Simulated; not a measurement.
**Does relaxation matter for the field gradients of SO₃?**

Start: an entry of the Crystallography Open Database (COD).

Space group Pna2_1 (No. 33); a = 10.8200, b = 12.3840, c = 5.1910 Å.

```
site  Wyckoff  site symmetry       x       y       z
  S1       4a              1  0.1304  0.0819  0.2090
  S5       4a              1  0.3055  0.9269  0.0407
  S9       4a              1  0.3590  0.1487  0.0000
 O13       4a              1  0.0074  0.1029  0.1261
 O17       4a              1  0.1754  0.0835  0.4537
 O21       4a              1  0.1623  0.9679  0.0706
 O25       4a              1  0.2940  0.8415  0.8531
 O29       4a              1  0.3648  0.9183  0.2737
 O33       4a              1  0.3608  0.0270  0.8862
 O37       4a              1  0.4165  0.1483  0.2327
 O41       4a              1  0.3889  0.2174  0.7931
 O45       4a              1  0.2112  0.1619  0.0254
```

One atom of each set is listed.

Method: Kohn–Sham DFT, PBE, plane waves and PAW, scalar-relativistic, 420 eV cutoff, Γ-centred 2×2×5 k-points, Fermi–Dirac smearing 0.02 eV.

The largest force at the start is 5.4 eV/Å. Relaxing the ions at fixed cell moves them by 0.155 Å at most (atom 29, O) and 0.091 Å rms.

```json
{"site": "S1", "moved (Å)": "0.092", "first shell before": "4 O at 1.36–1.63 Å", "first shell after": "4 O at 1.42–1.65 Å", "V_zz before (10²¹ V/m²)": "-10.62", "η before": "0.38"}
{"site": "S5", "moved (Å)": "0.059", "first shell before": "4 O at 1.37–1.64 Å", "first shell after": "4 O at 1.42–1.65 Å", "V_zz before (10²¹ V/m²)": "-9.89", "η before": "0.42"}
{"site": "S9", "moved (Å)": "0.051", "first shell before": "4 O at 1.36–1.62 Å", "first shell after": "4 O at 1.42–1.66 Å", "V_zz before (10²¹ V/m²)": "-10.89", "η before": "0.39"}
{"site": "O13", "moved (Å)": "0.081", "first shell before": "1 S at 1.42 Å", "first shell after": "1 S at 1.42 Å", "V_zz before (10²¹ V/m²)": "11.99", "η before": "0.24"}
{"site": "O17", "moved (Å)": "0.119", "first shell before": "1 S at 1.36 Å", "first shell after": "1 S at 1.42 Å", "V_zz before (10²¹ V/m²)": "8.39", "η before": "0.03"}
{"site": "O25", "moved (Å)": "0.128", "first shell before": "1 S at 1.44 Å", "first shell after": "1 S at 1.42 Å", "V_zz before (10²¹ V/m²)": "13.16", "η before": "0.23"}
{"site": "O29", "moved (Å)": "0.155", "first shell before": "1 S at 1.37 Å", "first shell after": "1 S at 1.42 Å", "V_zz before (10²¹ V/m²)": "9.10", "η before": "0.15"}
{"site": "O33", "moved (Å)": "0.054", "first shell before": "2 S at 1.59–1.62 Å, angle 122°", "first shell after": "2 S at 1.65–1.66 Å, angle 121°", "V_zz before (10²¹ V/m²)": "16.46", "η before": "0.80"}
{"site": "O37", "moved (Å)": "0.074", "first shell before": "1 S at 1.36 Å", "first shell after": "1 S at 1.42 Å", "V_zz before (10²¹ V/m²)": "8.32", "η before": "0.14"}
{"site": "O41", "moved (Å)": "0.094", "first shell before": "1 S at 1.41 Å", "first shell after": "1 S at 1.42 Å", "V_zz before (10²¹ V/m²)": "11.31", "η before": "0.32"}
```

**Question.** What are V_zz and η after the relaxation?

**Answer.** 

```tsv
site	V_zz after	η after	change of V_zz
S1	-9.26	0.37	+1.36
S5	-9.29	0.38	+0.60
S9	-9.49	0.36	+1.40
O13	11.95	0.28	-0.04
O17	11.70	0.06	+3.31
O25	11.89	0.27	-1.27
O29	11.71	0.07	+2.61
O33	16.56	0.90	+0.10
O37	11.61	0.09	+3.29
O41	11.92	0.30	+0.61
```

The largest change of V_zz is on O17, from 8.39 to 11.70. In per cent, |V_zz| changes by -13 to -6 on S, -10 to +40 on O (all sites that start above 0.5). The table leaves out 2 of the 12 sites, with |V_zz| up to 16.69; their tensors move by 1.26 at most along any direction. The statements above cover all sites. Forces this large mark an entry whose positions are poorly determined or wrongly transcribed.

Before: The database positions are far from the calculated equilibrium, so these values describe the entry as written and may be far from the real compound's.
After: The database positions were far from equilibrium, so the relaxed structure may not be the compound's real one.

Time and hardware: of two timed runs behind this (inputs of 48 atoms), the shorter took 86 s of wall time and the longer 5.7 min, on 4 threads of Arm Neoverse V2. Launch command: `dft run input.yaml --threads 4 --pin off --max-ram 8192MiB --backend cpu --events-out ev --progress --plain --runs-dir out`. The hosts were shared with other jobs. The program was a development build.
